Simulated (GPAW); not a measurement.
Runs of GPAW 26.7.0 on SiC. Symmetry: P6_3mc, No. 186, hexagonal system. The conventional cell has a = 3.076 Å, b = 3.076 Å, c = 10.071 Å, α = 90.00°, β = 90.00°, γ = 120.00°. Si (site symmetry 3m) has 4 C at 1.88 to 1.89 Å as nearest neighbours. Si (site symmetry 3m) has 4 C at 1.88 to 1.89 Å as nearest neighbours. Around C (site symmetry 3m) lie 4 Si at 1.88 to 1.89 Å. C (site symmetry 3m) is surrounded by 4 Si at 1.88 to 1.89 Å. The cell is a database's computed one.

```csv
task,level,potentials or basis,cell,optimizer,fmax,max steps,target pressure,eigensolver,gap on the mesh (eV),pressure (GPa),relaxed volume (Å³/atom),largest force (eV/Å)
relaxation of cell and atoms,RPBE+D3(BJ),"the program's PAW data sets (release 1.2.1) made for this functional, pw",relaxed to 10 GPa,BFGS,0.02 eV/Å,40,10 GPa,-,(c),10.0,-,0.01
relaxation of cell and atoms,BLYP+D3(BJ),"PAW data sets generated in the run's folder for this functional, pw",relaxed,BFGS,0.01 eV/Å,100,-,davidson,2.53,0.0,10.28,-
relaxation of cell and atoms,OLYP+D3(BJ),"PAW data sets generated in the run's folder for this functional, pw",relaxed,FIRE,0.01 eV/Å,100,-,davidson,2.28,0.1,(b),-
band structure,MS2,"GPAW PAW data sets (gpaw-data 1.2.1), pw",as given,-,-,-,-,-,(a),1.6,-,0.01
band structure,TASK,"GPAW PAW data sets (gpaw-data 1.2.1), pw",as given,-,-,-,-,-,2.97,9.1,-,0.02
```

Alike in all rows: no spin polarisation; k mesh 6 × 6 × 2; cutoff (eV) 800; smearing fermi-dirac 0.05 eV.

Problem. Estimate the missing entries.

Solution. (a) 2.55; (b) 9.78; (c) 2.24.

Caveats: the real-space grid changes only in steps as the cell moves (some runs); the PAW data sets were made with another functional, which shifts forces and pressure a little (some runs).

A k mesh can miss the band edges.

Runs at the PBE level aren't shown here.

Wall time of the runs with 8 atoms in the input: BLYP+D3(BJ) cell relaxation, 2.4 min; RPBE+D3(BJ) cell relaxation, 2.5 min; OLYP+D3(BJ) cell relaxation, 6.9 min; MS2 band structure, 10 min; TASK band structure, 14 min. They ran on one thread of Arm Neoverse V1 or Arm Neoverse V2. This isn't a like-for-like benchmark. The hosts were shared with other jobs.
